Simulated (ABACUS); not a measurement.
The system is GaP.

```
Ga P
1.0
     0.00000    2.72525    2.72525
     2.72525    0.00000    2.72525
     2.72525    2.72525    0.00000
Ga P
1 1
Direct
  0.00000 0.00000 0.00000
  0.75000 0.75000 0.75000
```

Program: ABACUS 3.10.1. Alike in all runs: task single point; no spin polarisation; cell as given; smearing fermi-dirac 0.05 eV.

Order these runs on this cell by their pressure, lowest first.
A. level revTPSS; potentials or basis SG15 ONCV 1.2 PBE, plane waves; k mesh 5 × 5 × 5; cutoff (eV) 1279
B. level PBE; potentials or basis SPMS ONCV 1.0 PBE, plane waves; k mesh 6 × 6 × 6; cutoff (eV) 1102
C. level TASK; potentials or basis SG15 ONCV 1.2 PBE, plane waves; k mesh 5 × 5 × 5; cutoff (eV) 1279

A (0.5 GPa), B (2.7 GPa), C (229.6 GPa).

Caveats: the potentials were made for another functional, which shifts forces and pressure (some runs); an odd mesh through Γ misses points on the zone boundary, where band edges often lie (some runs); the pressure on the cell as given is tens of GPa (some runs).

Run times: 3 timed runs behind this (inputs of 2 atoms) needed 5.3 to 17 s of wall time each, on 4 MPI ranks of various AMD EPYC and Intel Xeon processors. The hosts were shared with other jobs, which can slow a run.
